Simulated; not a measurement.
Free-standing sheet of Bi2Se3, relaxed with PBE+D3(BJ):

```
CELL_PARAMETERS angstrom
4.12434 0.00000 0.00000
-2.06217 3.57179 0.00000
0.00000 0.00000 39.98244
ATOMIC_POSITIONS crystal
Se 0.00000 0.00000 0.41202
Bi 0.33333 0.66667 0.45153
Se 0.66667 0.33333 0.50000
Bi 0.00000 0.00000 0.54847
Se 0.33333 0.66667 0.58798
```

Theory: DFT PBE+D3(BJ), scalar-relativistic, plane waves, PAW. Settings: cutoff 420 eV, Γ-centred mesh 12×12×1 on the computed 5-atom cell, Gaussian smearing of 0.02 eV; no spin polarisation. No periodic images along c.

```yaml
Band_gap_on_the_sampled_k_points: 0.94 eV
Least_direct_gap: 1.30 eV
Ionisation_potential_from_the_Kohn-Sham_band_edge: 5.94 eV
Electron_affinity_from_the_Kohn-Sham_band_edge: 5.00 eV
```

Q: What does HSE06+D3(BJ) give at the same atoms (6×6×1 mesh, 420 eV)?

A: Band gap on the sampled k points 1.52 eV; least direct gap 1.77 eV; ionisation potential from the Kohn-Sham band edge 6.44 eV; electron affinity from the Kohn-Sham band edge 4.92 eV.

Q: What does r2SCAN give at the same atoms (12×12×1 mesh, 500 eV)?

A: Band gap on the sampled k points 1.27 eV; least direct gap 1.57 eV; ionisation potential from the Kohn-Sham band edge 6.21 eV; electron affinity from the Kohn-Sham band edge 4.94 eV.

Spin-orbit coupling is left out, which matters for the bands of heavy elements.

Cost: 3 runs of about 39 core-minutes in all, on Intel Xeon Platinum 8488C (Sapphire Rapids), AMD EPYC 7R43 (Zen 3) (shared hosts).